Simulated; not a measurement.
ThSi2: the effect of functional

The system is ThSi2.

```
CELL_PARAMETERS angstrom
3.98500 0.00000 0.00000
-1.99250 3.45111 0.00000
0.00000 0.00000 4.22000
ATOMIC_POSITIONS crystal
Th 0.00000 0.00000 0.00000
Si 0.66667 0.33333 0.50000
Si 0.33333 0.66667 0.50000
```

Alike in all runs:

- Program: an electronic-structure code
- Task: band structure
- Potentials or basis: all-electron LAPW, scalar-relativistic
- Basis error allowed: 0.002 eV/atom
- k mesh: 8 × 8 × 6
- Occupations: fermi-dirac, width 0.05 eV
- Spin: no spin polarisation

```csv
functional,cutoff,pressure (GPa)
PBEsol,211 eV (chosen from the basis error),3.5
LDA,212 eV (chosen from the basis error),1.5
r2SCAN,211 eV (chosen from the basis error),?
```

Question: What does the run with functional r2SCAN give?

Answer: Pressure 6.8 GPa.

Run times: 3 timed runs behind this (inputs of 3 atoms) took 6 to 6.3 s of wall time each, on 4 threads of AMD EPYC 7R43 (Zen 3). The hosts were shared, so the times are rough. The program was a development build.
